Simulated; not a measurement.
# FeCo₃: pressure against volume

FeCo₃, Pm-3m, a = 3.545 Å. The structure is a Materials Project entry; whether it is the stable form wasn't checked. The program: PBE, PAW, 420 eV, Γ-centred 12×12×12 mesh on 4 atoms, Gaussian smearing 0.10 eV; collinear spin, largest moment 2.6 μB. Symmetry fixes shape and atoms, so the cell is only scaled; pressure is positive in compression.

```tsv
V (Å³/atom)	P (GPa)
9.801	32.85
10.136	22.93
10.470	?
10.804	6.31
11.138	0.02
11.472	-5.42
11.806	-10.17
12.252	-15.40
```

Question: Take V0 = 11.138 Å³/atom, count pressures from its P0 = 0.02 GPa, fit the third-order Birch–Murnaghan form to the other rows, and predict the missing pressure.

Answer: With the Eulerian strain f = ½[(V0/V)^(2/3) − 1] and y = (P − P0)/[3f(1 + 2f)^(5/2)], the form is the line y = B0 + 1.5 B0 (B0′ − 4) f. Rows (f, y): 0.04450, 198.7; 0.03243, 201.2; 0.01025, 194.4; -0.00975, 195.4; -0.01904, 196.6; -0.03079, 195.7. Means f = 0.004600, y = 197.00; Σ(Δf)² = 0.004416, ΣΔfΔy = 0.2484; the slope is their ratio. y = 196.7 + 56.27 f GPa, so B0 = 196.7 GPa and B0′ = 4 + 2 × (56.27)/(3 × 196.7) = 4.19. At V = 10.470, f = 0.02105, y = 197.88 and P = 13.87 GPa. The run gave 14.04 GPa, so the fit is 0.17 GPa too low, within twice the rms miss on the fitted rows (0.14 GPa). Note that the largest moment runs from 2.28 to 2.76 μB along the series.

The largest moment runs from 2.28 to 2.76 μB along the series, so B0 and B0′ hold the change of the moment too.

Only parallel moments were tried here.

Wall time of the runs with 4 atoms in the input, where recorded: PBE single point (7 runs), 34 to 40 s each on one thread of Intel Xeon Platinum 8259CL (Skylake/Cascade Lake); PBE cell relaxation, 63 s on one thread of Intel Xeon Platinum 8488C (Sapphire Rapids). Each time covers all that its run computed. The hosts were shared, so the times are rough. The program was a development build.
